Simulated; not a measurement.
**CoTe (P6_3/mmc): equation of state**

The task here is to estimate one member of a computed series from the others.

The COD entry's cell or inner coordinates are ideal or old and differ from later refinements, so a difference from it is no clean test against experiment.

Method: DFT PBE, scalar-relativistic, plane waves, PAW.

Spin polarisation is switched off on purpose; where the compound carries moments, volume, stiffness and gap are then not the real material's.

## Starting point

Symmetry: P6_3/mmc, No. 194, hexagonal system. Conventional cell: a = 3.913 Å, b = 3.913 Å, c = 5.293 Å, α = 90.00°, β = 90.00°, γ = 120.00°. Around Co (site symmetry -3m) lie 6 Te at 2.62 Å and 2 Co at 2.65 Å. Te (site symmetry -6m2) has 6 Co at 2.62 Å as nearest neighbours.

As a file:

```
CELL_PARAMETERS angstrom
3.91266 0.00000 0.00000
-1.95633 3.38847 0.00000
0.00000 0.00000 5.29300
ATOMIC_POSITIONS crystal
Co 0.00000 0.00000 0.00000
Co 0.00000 0.00000 0.50000
Te 0.33333 0.66667 0.25000
Te 0.66667 0.33333 0.75000
```

An earlier run at PBE left this cell at 17.544 Å³/atom and 0.01 GPa (10×10×6 mesh).

Volume factors to run: 0.980, 1.020, 0.960, 1.040.

Set-up of the first run:

The input, input.yaml:

```yaml
crystal:
  lattice:
    - [3.8864033316, 0.0, 0.0]
    - [-1.9432016658, 3.3657240146, 0.0]
    - [0.0, 0.0, 5.2574783892]
  atoms:
    - { symbol: Co, position: [0.0, 0.0, 0.0] }
    - { symbol: Co, position: [0.0, 0.0, 0.5] }
    - { symbol: Te, position: [0.3333333333, 0.6666666667, 0.25] }
    - { symbol: Te, position: [0.6666666667, 0.3333333333, 0.75] }
basis:
  ecutwfc: 420
  ecutrho_ratio: 4
kpoints:
  mp_grid: { grid: [10, 10, 6] }
hamiltonian:
  xc: pbe
scf:
  occupations: { method: gaussian, width: 0.05 }
output:
  forces: true
  stress: true
  eigenvalues: true
relax:
  f_tol: 0.01
  max_steps: 40
  cell: { stress_tol: 0.1, fix: [volume] }
```

Started as:

```sh
$ dft run input.yaml --threads 1 --pin off --max-ram 2560MiB --backend cpu --events-out ev --progress --plain --runs-dir out
```

Among the steps run: Volume × 0.980; At 1.020 of the relaxed volume; Scaling the volume by 0.960; Scaling the volume by 1.040.

One table of the session follows, with a row left open; its other results are not shown here.

| volume (Å³/atom) | energy (meV/atom) | pressure (GPa) |
| --- | --- | --- |
| 16.842 | 11.10 | 5.25 |
| 17.193 | ? | ? |
| 17.544 | 0.00 | 0.01 |
| 17.894 | 2.43 | -2.18 |
| 18.245 | 9.41 | -4.12 |

Q: Estimate the row for volume (Å³/atom) = 17.193 from the others.

Worked estimate for «energy (meV/atom)». A straight line through the neighbours (16.842, 11.10) and (17.544, 0.00) gives 11.10 + (0.00 − 11.10) × (17.193 − 16.842) / (17.544 − 16.842) = 5.55; a parabola fitted to 3 rows on both sides gives 2.89.

The run gave: energy (meV/atom): 2.68; pressure (GPa): 2.48. In «energy (meV/atom)» the line misses by +2.87 and the parabola by +0.21.

volume (Å³/atom), energy (meV/atom) and a bar:
```
    16.84       11.1 ##############################
    17.19        2.7 #######
    17.54        0.0 
    17.89        2.4 #######
    18.25        9.4 #########################
```

Caveats from the session: Spin–orbit coupling is left out, though the cell holds Te; it can open a gap where p bands cross.

Time and hardware: 5 of the runs behind this (inputs of 4 atoms) took 17 to 61 s of wall time each (median 18 s), on one thread of Arm Neoverse V1. The hosts were shared, so the times are rough. The program was a development build.
